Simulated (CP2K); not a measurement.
# SnS (Pnma) in CP2K: a series of runs

The runs below take SnS through band structure, with PBE.

All numbers are computed with CP2K 2026.2; they aren't measurements. Logs are shortened: lines on timing, memory, paths and dates and some standing lists are left out, and cuts for length are marked.

**Measured values to compare with.**

From “Linear dichroism of the optical properties of SnS and SnSe van der Waals crystals”, 2024, arxiv:2409.17412, for a bulk crystal of SnS: band gap 1.16 eV (indirect) at 20 K; band gap 1.09 eV (indirect) at 300 K.

The results are compared with them further down.

## 1. The crystal as given

The structure is orthorhombic, space group Pnma (No. 62). The conventional cell has a = 11.200 Å, b = 3.987 Å, c = 4.334 Å, α = 90.00°, β = 90.00°, γ = 90.00°. Sn (site symmetry m) is surrounded by 3 S at 2.63 to 2.67 Å. Around S (site symmetry m) lie 3 Sn at 2.63 to 2.67 Å.

## 2. Band structure, PBE

sns_bands.inp

```
&GLOBAL
  PROJECT sns_bands
  RUN_TYPE ENERGY_FORCE
  PRINT_LEVEL LOW
&END GLOBAL
&FORCE_EVAL
  METHOD QS
  STRESS_TENSOR ANALYTICAL
  &DFT
    BASIS_SET_FILE_NAME BASIS_MOLOPT_UZH
    POTENTIAL_FILE_NAME POTENTIAL_UZH
    &MGRID
      CUTOFF 600
      REL_CUTOFF 60
      NGRIDS 4
    &END MGRID
    &QS
      METHOD GPW
      EPS_DEFAULT 1.0E-9
    &END QS
    &KPOINTS
      SCHEME MONKHORST-PACK 2 5 5
      GAMMA_CENTERED T
      SYMMETRY T
      SYMMETRY_BACKEND SPGLIB
    &END KPOINTS
    &SCF
      SCF_GUESS ATOMIC
      EPS_SCF 1.0E-6
      MAX_SCF 100
      ADDED_MOS 22
      CHOLESKY OFF
      EPS_EIGVAL 1.0E-7
      &DIAGONALIZATION ON
        ALGORITHM STANDARD
      &END DIAGONALIZATION
      &MIXING ON
        METHOD BROYDEN_MIXING
        ALPHA 0.4
        BETA 1.5
        NBUFFER 8
      &END MIXING
      &SMEAR ON
        METHOD FERMI_DIRAC
        ELECTRONIC_TEMPERATURE 580.23
      &END SMEAR
    &END SCF
    &XC
      &XC_FUNCTIONAL
        &GGA_X_PBE
        &END GGA_X_PBE
        &GGA_C_PBE
        &END GGA_C_PBE
      &END XC_FUNCTIONAL
    &END XC
    &PRINT
      &KPOINTS ON
      &END KPOINTS
      &MULLIKEN ON
      &END MULLIKEN
      &MO ON
        ENERGIES T
        OCCUPATION_NUMBERS T
        &EACH
          QS_SCF 0
        &END EACH
        ADD_LAST NUMERIC
      &END MO
      &BAND_STRUCTURE
        FILE_NAME bands.bs
        ADDED_MOS 2
        &KPOINT_SET
          UNITS B_VECTOR
          NPOINTS 10
          SPECIAL_POINT GAMMA 0.00000000 0.00000000 0.00000000
          SPECIAL_POINT X 0.00000000 0.50000000 0.00000000
          SPECIAL_POINT S 0.00000000 0.50000000 0.50000000
          SPECIAL_POINT Y 0.00000000 0.00000000 0.50000000
          SPECIAL_POINT GAMMA 0.00000000 0.00000000 0.00000000
          SPECIAL_POINT Z 0.50000000 0.00000000 0.00000000
          SPECIAL_POINT U 0.50000000 0.50000000 0.00000000
          SPECIAL_POINT R 0.50000000 0.50000000 0.50000000
          SPECIAL_POINT T 0.50000000 0.00000000 0.50000000
          SPECIAL_POINT Z 0.50000000 0.00000000 0.00000000
        &END KPOINT_SET
        &KPOINT_SET
          UNITS B_VECTOR
          NPOINTS 10
          SPECIAL_POINT Y 0.00000000 0.00000000 0.50000000
          SPECIAL_POINT T 0.50000000 0.00000000 0.50000000
        &END KPOINT_SET
        &KPOINT_SET
          UNITS B_VECTOR
          NPOINTS 10
          SPECIAL_POINT U 0.50000000 0.50000000 0.00000000
          SPECIAL_POINT X 0.00000000 0.50000000 0.00000000
        &END KPOINT_SET
        &KPOINT_SET
          UNITS B_VECTOR
          NPOINTS 10
          SPECIAL_POINT S 0.00000000 0.50000000 0.50000000
          SPECIAL_POINT R 0.50000000 0.50000000 0.50000000
        &END KPOINT_SET
      &END BAND_STRUCTURE
    &END PRINT
  &END DFT
  &SUBSYS
    &CELL
      ABC 11.2000000000 3.9870000000 4.3340000000
      ALPHA_BETA_GAMMA 90.0000000000 90.0000000000 90.0000000000
      PERIODIC XYZ
    &END CELL
    &COORD
      Sn  9.8627200000 2.9902500000 3.8147868000
      Sn  6.9372800000 0.9967500000 1.6477868000
      Sn  4.2627200000 2.9902500000 2.6862132000
      Sn  1.3372800000 0.9967500000 0.5192132000
      S   1.6710400000 2.9902500000 2.2567138000
      S   3.9289600000 0.9967500000 0.0897138000
      S   7.2710400000 2.9902500000 4.2442862000
      S   9.5289600000 0.9967500000 2.0772862000
    &END COORD
    &KIND Sn
      BASIS_SET DZVP-MOLOPT-PBE-GTH-q4
      POTENTIAL GTH-PBE-q4
    &END KIND
    &KIND S
      BASIS_SET DZVP-MOLOPT-PBE-GTH-q6
      POTENTIAL GTH-PBE-q6
    &END KIND
    &PRINT
      &ATOMIC_COORDINATES ON
      &END ATOMIC_COORDINATES
      &CELL ON
      &END CELL
      &SYMMETRY ON
      &END SYMMETRY
    &END PRINT
  &END SUBSYS
  &PRINT
    &FORCES ON
    &END FORCES
    &STRESS_TENSOR ON
    &END STRESS_TENSOR
  &END PRINT
&END FORCE_EVAL
```

Potentials or basis: POTENTIAL_UZH Sn GTH-PBE-q4, S GTH-PBE-q6; DZVP-MOLOPT-PBE-GTH basis.

Run with:

```bash
> OMP_NUM_THREADS=1 cp2k.psmp -i sns_bands.inp -o sns_bands.out
```

sns_bands.out:

```text

 CP2K| version string:                                       CP2K version 2026.2
 CP2K| Input file name                                             sns_bands.inp

 GLOBAL| Force Environment number                                              1
 GLOBAL| Basis set file name                                    BASIS_MOLOPT_UZH
 GLOBAL| Potential file name                                       POTENTIAL_UZH
 GLOBAL| MM Potential file name                                     MM_POTENTIAL
 GLOBAL| Coordinate file name                                      __STD_INPUT__
 GLOBAL| Method name                                                        CP2K
 GLOBAL| Project name                                                  sns_bands
 GLOBAL| Run type                                                   ENERGY_FORCE
 GLOBAL| FFT library                                                       FFTW3
[... 8 lines left out ...]
 GLOBAL| CPU model name                                                  UNKNOWN

 CELL| Volume [angstrom^3]:                                           193.532170
 CELL| Vector a [angstrom]:      11.200     0.000     0.000   |a| =    11.200000
 CELL| Vector b [angstrom]:       0.000     3.987     0.000   |b| =     3.987000
 CELL| Vector c [angstrom]:       0.000     0.000     4.334   |c| =     4.334000
 CELL| Angle (b,c), alpha [degree]:                                    90.000000
 CELL| Angle (a,c), beta  [degree]:                                    90.000000
 CELL| Angle (a,b), gamma [degree]:                                    90.000000
 CELL| Numerically orthorhombic:                                             YES
 CELL| Periodicity                                                           XYZ

 CELL_REF| Volume [angstrom^3]:                                       193.532170
 CELL_REF| Vector a [angstrom    11.200     0.000     0.000   |a| =    11.200000
 CELL_REF| Vector b [angstrom     0.000     3.987     0.000   |b| =     3.987000
 CELL_REF| Vector c [angstrom     0.000     0.000     4.334   |c| =     4.334000
 CELL_REF| Angle (b,c), alpha [degree]:                                90.000000
 CELL_REF| Angle (a,c), beta  [degree]:                                90.000000
 CELL_REF| Angle (a,b), gamma [degree]:                                90.000000
 CELL_REF| Numerically orthorhombic:                                         YES
 CELL_REF| Periodicity                                                       XYZ

[... 8 lines left out ...]
 TOTAL NUMBERS AND MAXIMUM NUMBERS

  Total number of            - Atomic kinds:                                   2
                             - Atoms:                                          8
                             - Shell sets:                                     8
                             - Shells:                                        40
                             - Primitive Cartesian functions:                 32
                             - Cartesian basis functions:                    112
                             - Spherical basis functions:                    104

  Maximum angular momentum of- Orbital basis functions:                        2
                             - Local part of the GTH pseudopotential:          0
                             - Non-local part of the GTH pseudopotential:      4

 MODULE QUICKSTEP: ATOMIC COORDINATES IN ANGSTROM

   Atom Kind Element         X             Y             Z       Z(eff)     Mass
      1    1 Sn   50      9.862720      2.990250      3.814787   4.0000 118.7100
      2    1 Sn   50      6.937280      0.996750      1.647787   4.0000 118.7100
      3    1 Sn   50      4.262720      2.990250      2.686213   4.0000 118.7100
      4    1 Sn   50      1.337280      0.996750      0.519213   4.0000 118.7100
      5    2 S    16      1.671040      2.990250      2.256714   6.0000  32.0650
      6    2 S    16      3.928960      0.996750      0.089714   6.0000  32.0650
      7    2 S    16      7.271040      2.990250      4.244286   6.0000  32.0650
      8    2 S    16      9.528960      0.996750      2.077286   6.0000  32.0650

 Crystal Symmetry Information
       International Symbol:                                                Pnma
       Point Group Symbol:                                                   mmm
       Schoenflies Symbol:                                                D2h^16
       Number of Symmetry Operations:                                          8

 SCF PARAMETERS         Density guess:                                    ATOMIC
[... 92 lines left out ...]
  Overlap energy of the core charge distribution:               0.00000000061190
  Self energy of the core charge distribution:               -126.53317332374830
  Core Hamiltonian energy:                                     28.04449075835617
  Hartree energy:                                              56.71111991851176
  Exchange-correlation energy:                                -13.15451669132614
  Electronic entropic energy:                                  -0.00000018869045
  Fermi energy:                                                 0.18624536283735

  Total energy:                                               -54.93207952628592
  Total energy (extrapolated to T->0):                        -54.93207943194070

 MO| EIGENVALUES AND OCCUPATION NUMBERS FOR K POINT 1
 MO|
 MO|  Index      Eigenvalue [a.u.]        Eigenvalue [eV]             Occupation
 MO|      1              -0.293618              -7.989764               2.000000
 MO|      2              -0.289045              -7.865326               2.000000
 MO|      3              -0.286543              -7.797232               2.000000
 MO|      4              -0.283325              -7.709658               2.000000
 MO|      5              -0.098850              -2.689835               2.000000
 MO|      6              -0.086683              -2.358760               2.000000
[... 466 lines left out ...]
 MO|     41               0.654554              17.811318               0.000000
 MO|     42               0.654554              17.811318               0.000000
 MO| Sum:                                                              40.000000
 MO| E(Fermi):            0.186245 a.u.          5.067994 eV
 MO| Band gap:            0.148757 a.u.          4.047895 eV

 MO| EIGENVALUES AND OCCUPATION NUMBERS FOR K POINT 11
 MO|
 MO|  Index      Eigenvalue [a.u.]        Eigenvalue [eV]             Occupation
 MO|      1              -0.301213              -8.196411               2.000000
 MO|      2              -0.301213              -8.196411               2.000000
 MO|      3              -0.284779              -7.749218               2.000000
 MO|      4              -0.284779              -7.749217               2.000000
 MO|      5              -0.104469              -2.842758               2.000000
 MO|      6              -0.104469              -2.842757               2.000000
[... 178 lines left out ...]
 MO|     41               0.597586              16.261142               0.000000
 MO|     42               0.597586              16.261151               0.000000
 MO| Sum:                                                              40.000000
 MO| E(Fermi):            0.186245 a.u.          5.067994 eV

 [... the levels of further k-points ...]

 !-----------------------------------------------------------------------------!
                     Mulliken Population Analysis

 #  Atom  Element  Kind  Atomic population                           Net charge
       1     Sn       1          3.375228                              0.624772
       2     Sn       1          3.375228                              0.624772
       3     Sn       1          3.375228                              0.624772
       4     Sn       1          3.375228                              0.624772
       5     S        2          6.624772                             -0.624772
       6     S        2          6.624772                             -0.624772
       7     S        2          6.624772                             -0.624772
       8     S        2          6.624772                             -0.624772
 # Total charge                             40.000000                 -0.000000

 !-----------------------------------------------------------------------------!

 KPOINTS| Band Structure Calculation
 KPOINTS| Number of k-point sets                                               4
 KPOINTS| Number of added MOs/bands                                            2
 KPOINTS| Number of k-points in set    1                                      91
 KPOINTS| In units of b-vector [2pi/Bohr]
 KPOINTS| Special point     1       GAMMA     0.000000     0.000000     0.000000
 KPOINTS| Special point     2           X     0.000000     0.500000     0.000000
 KPOINTS| Special point     3           S     0.000000     0.500000     0.500000
 KPOINTS| Special point     4           Y     0.000000     0.000000     0.500000
 KPOINTS| Special point     5       GAMMA     0.000000     0.000000     0.000000
 KPOINTS| Special point     6           Z     0.500000     0.000000     0.000000
 KPOINTS| Special point     7           U     0.500000     0.500000     0.000000
 KPOINTS| Special point     8           R     0.500000     0.500000     0.500000
 KPOINTS| Special point     9           T     0.500000     0.000000     0.500000
 KPOINTS| Special point    10           Z     0.500000     0.000000     0.000000
 KPOINTS| Number of k-points in set    2                                      11
 KPOINTS| In units of b-vector [2pi/Bohr]
 KPOINTS| Special point     1           Y     0.000000     0.000000     0.500000
 KPOINTS| Special point     2           T     0.500000     0.000000     0.500000
 KPOINTS| Number of k-points in set    3                                      11
 KPOINTS| In units of b-vector [2pi/Bohr]
 KPOINTS| Special point     1           U     0.500000     0.500000     0.000000
 KPOINTS| Special point     2           X     0.000000     0.500000     0.000000
 KPOINTS| Number of k-points in set    4                                      11
 KPOINTS| In units of b-vector [2pi/Bohr]
 KPOINTS| Special point     1           S     0.000000     0.500000     0.500000
 KPOINTS| Special point     2           R     0.500000     0.500000     0.500000

 ENERGY| Total FORCE_EVAL ( QS ) energy [hartree]            -54.932097301152226

 FORCES| Atomic forces [hartree/bohr]
 FORCES|   Atom     x               y               z               |f|
 FORCES|      1  5.03833195E-03 -2.12204214E-10  3.03952762E-03   5.88417513E-03
 FORCES|      2 -5.03832323E-03 -5.32376701E-10  3.03952699E-03   5.88416734E-03
 FORCES|      3  5.03833719E-03 -2.02740426E-10 -3.03952616E-03   5.88417887E-03
 FORCES|      4 -5.03832840E-03 -5.39423942E-10 -3.03952554E-03   5.88417102E-03
 FORCES|      5 -3.57352157E-03  5.63184656E-11  3.20058186E-03   4.79726804E-03
 FORCES|      6  3.57351266E-03 -2.87882503E-12  3.20059429E-03   4.79726969E-03
 FORCES|      7 -3.57352789E-03  5.54199160E-11 -3.20058325E-03   4.79727367E-03
 FORCES|      8  3.57351913E-03 -1.76355051E-12 -3.20059574E-03   4.79727549E-03
 FORCES| Sum    -1.44550982E-10 -1.37964928E-09  6.78621881E-11
 FORCES| Total atomic force                                       1.38886010E-09

 STRESS| Analytical stress tensor [bar]
 STRESS|                        x                   y                   z
 STRESS|      x        4.00657245935E+04  -4.22394205428E-05   3.37323426345E-05
 STRESS|      y       -4.22394205428E-05   3.84655754553E+04   1.30210252676E-06
 STRESS|      z        3.37323426345E-05   1.30210252676E-06   3.41345862796E+04
 STRESS| 1/3 Trace                                             3.75552954428E+04
 STRESS| Determinant                                           5.26065569856E+13

 STRESS| Eigenvectors and eigenvalues of the analytical stress tensor [bar]
 STRESS|                        1                   2                   3
 STRESS| Eigenvalues   3.41345862796E+04   3.84655754553E+04   4.00657245935E+04
 STRESS|      x          -0.000000005687      0.000000026397      1.000000000000
 STRESS|      y          -0.000000000301      1.000000000000     -0.000000026397
 STRESS|      z           1.000000000000      0.000000000301      0.000000005687
```

Wall time 28 s (1 thread of Arm Neoverse V1, shared host); peak memory 0.67 GiB.

Results:

```yaml
Free_energy: -1494.7784 eV
Pressure: 3.8 GPa
Largest_force: 0.303 eV/Å
Band_gap_on_the_k_mesh: 0.97 eV, indirect (least direct gap 1.32 eV)
Band_gap_along_the_path: 0.80 eV, indirect (least direct gap 0.90 eV)
Mulliken_charges: Sn +0.62; S -0.62 e
```

Forces in eV/Å, atoms in the order of the input:
```
Sn   0.259  0.000  0.156
Sn  -0.259  0.000  0.156
Sn   0.259  0.000 -0.156
Sn  -0.259  0.000 -0.156
S   -0.184  0.000  0.165
S    0.184  0.000  0.165
S   -0.184  0.000 -0.165
S    0.184  0.000 -0.165
```

Stress tensor (GPa, compression positive):
```
4.01 0.00 0.00
0.00 3.85 0.00
0.00 0.00 3.41
```

Levels at the corners of the path, in eV from the valence-band top:
```csv
point,band 16,band 17,band 18,band 19,band 20,band 21,band 22,band 23,band 24,band 25
Γ,-2.16,-1.94,-1.21,-0.81,-0.53,0.90,3.08,3.27,3.28,3.40
X,-2.13,-1.04,-1.04,-0.97,-0.97,1.28,1.28,1.66,1.66,2.20
S,-3.43,-2.44,-2.44,-1.49,-1.49,2.81,2.81,3.06,3.06,4.94
Y,-1.85,-0.99,-0.99,-0.11,-0.11,1.50,1.50,1.99,1.99,2.19
Γ,-2.16,-1.94,-1.21,-0.81,-0.53,0.90,3.08,3.27,3.28,3.40
Z,-2.29,-2.16,-2.16,-0.62,-0.62,2.67,2.67,2.94,2.94,4.13
U,-2.46,-1.12,-1.12,-1.12,-1.12,1.66,1.66,1.66,1.66,2.63
R,-3.96,-1.68,-1.68,-1.68,-1.68,2.74,2.74,2.74,2.74,4.65
T,-2.25,-0.79,-0.79,-0.07,-0.07,1.46,1.46,1.94,1.94,2.22
Z,-2.29,-2.16,-2.16,-0.62,-0.62,2.67,2.67,2.94,2.94,4.13
Y,-1.85,-0.99,-0.99,-0.11,-0.11,1.50,1.50,1.99,1.99,2.19
T,-2.25,-0.79,-0.79,-0.07,-0.07,1.46,1.46,1.94,1.94,2.22
U,-2.46,-1.12,-1.12,-1.12,-1.12,1.66,1.66,1.66,1.66,2.63
X,-2.13,-1.04,-1.04,-0.97,-0.97,1.28,1.28,1.66,1.66,2.20
S,-3.43,-2.44,-2.44,-1.49,-1.49,2.81,2.81,3.06,3.06,4.94
R,-3.96,-1.68,-1.68,-1.68,-1.68,2.74,2.74,2.74,2.74,4.65
```

Caveat: Mulliken charges move with the basis; spin-orbit coupling is left out, which moves the levels of the heavy elements; the mesh misses the band edges, which the band path finds closer together; the basis of atomic orbitals isn't converged, which shifts pressures, moduli and gaps.

[end of part 1 of 2]
